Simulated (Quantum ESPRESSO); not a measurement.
**GaS under changes of volume**

One of the cells (22.463 Å³/atom); the others are scaled copies at fixed shape and fractional positions:

```
CELL_PARAMETERS angstrom
1.80182 1.04028 7.98931
-1.80182 1.04028 7.98931
0.00000 -2.08057 7.98931
ATOMIC_POSITIONS crystal
Ga 0.05082 0.05082 0.05082
Ga 0.94918 0.94918 0.94918
S 0.76195 0.76195 0.76195
S 0.23805 0.23805 0.23805
```

Measurements of this composition are mostly on another form, of space group No. 194.

| Property | Result |
| --- | --- |
| Program | Quantum ESPRESSO 7.5 |
| Functional | LDA |
| Potentials or basis | GBRV 1.5 LDA |
| Cutoff | 762 eV |
| Density cutoff | 6095 eV |
| k mesh | 6 × 6 × 6 |
| Occupations | fermi-dirac, width 0.05 eV |
| Spin | no spin polarisation |

```csv
volume (Å³/atom),energy over the lowest point (meV/atom),pressure (GPa),gap on the mesh (eV)
21.115,?,?,?
21.564,0.00,0.3,1.64
22.014,1.19,-1.2,1.53
22.463,6.25,-2.5,1.43
22.912,14.74,-3.6,1.33
23.361,26.32,-4.7,1.24
23.811,40.63,-5.6,1.15
```

What does the run at 21.115 Å³/atom give?

Energy over the lowest point 3.13 meV/atom; pressure 1.9 GPa; gap on the mesh 1.70 eV.

Worked out: A Birch-Murnaghan fit of order 3 (a polynomial in V^(-2/3)) to the other rows has its minimum at 21.66 Å³/atom with B0 = V·E''(V) = 73 GPa and B' = 4.7 at fixed shape and positions, which overstates the stiffness. It gives 3.17 meV/atom at 21.115 Å³/atom, against the run's 3.13, and -dE/dV = 2.0 GPa, against 1.9. A straight line through the other rows of the gap, of slope -4.93 eV per unit of ln V, extrapolates to 1.74 eV, against the run's 1.70.

Energies are extrapolated to zero smearing.

A mesh can miss the band edges. Spin-orbit coupling on Ga is left out.

Cost: 7 timed runs behind this (LDA single point; inputs of 4 atoms) needed 3.2 to 3.4 min of wall time each (median 3.2 min), on 2 MPI ranks of Arm Neoverse V2. Launch command: `OMP_NUM_THREADS=1 mpirun -n 2 pw.x -nk 2 -in pw.in > pw.out`. The hosts were shared with other jobs, which can slow a run.
